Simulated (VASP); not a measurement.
Set up this calculation in VASP 6.6.1, as the native input.

```
Task                   : single point
Functional             : PBE
Potentials or basis    : VASP PAW PBE potentials, release 64 (Ti_sv, S)
Cutoff                 : 520 eV
k mesh                 : 9 × 9 × 8
Occupations            : fermi-dirac, width 0.05 eV
Spin                   : no spin polarisation
Further INCAR settings : ALGO = Normal; EDIFF = 1e-07; NBANDS = 16
```

The structure of TiS lies in POSCAR:

```
TiS
1.0
    3.2671707815      0.0000000000      0.0000000000
   -1.6335853908      2.8294528953      0.0000000000
    0.0000000000      0.0000000000      3.2170621100
Ti S
1 1
Direct
    0.6646890000      0.3222850000     -0.0002640000
   -0.0030870000     -0.0075120000      0.4919900000
```

The cell comes from a database or a generator and needn't be the stable form of this composition.

The cell isn't the ideal one: atoms moved at random, drawn with an rms of 0.05 Å.

These files were run (other wordings do the same):

INCAR

```
SYSTEM = TiS
PREC     = Accurate       ! precision mode
ENCUT    = 520            ! plane-wave cutoff, eV
EDIFF    = 1E-7           ! SCF threshold, eV
ISMEAR   = -1             ! smearing method
SIGMA    = 0.05           ! smearing width, eV
LREAL    = .False.        ! projectors in reciprocal space
LASPH    = .True.         ! aspherical terms in the spheres
NELM     = 100            ! most SCF steps
ALGO     = Normal         ! electronic algorithm
ISIF     = 2              ! what is computed and relaxed
LWAVE    = .False.        ! write WAVECAR
LCHARG   = .True.         ! write CHGCAR
GGA      = PE             ! functional
LELF     = .True.         ! ELF
LVHAR    = .True.       
NBANDS   = 16             ! bands
```

KPOINTS

```
regular mesh
0
Gamma
  9 9 8
  0 0 0
```

Potentials or basis: VASP PAW PBE potentials, release 64 (Ti_sv, S).

Run with:

```sh
$ cat potpaw_PBE.64/Ti_sv/POTCAR potpaw_PBE.64/S/POTCAR > POTCAR
$ mpirun -np 1 vasp_std > vasp.out
```

Results of the run:

The pressure is 0.3 GPa and the largest force is 0.224 eV/Å. The band gap on the k mesh is none (metal or under the smearing width).

Wall time 86 s on 1 thread of Intel(R) Xeon(R) Platinum 8488C (Sapphire Rapids), on a shared host, peak memory 0.25 GiB.
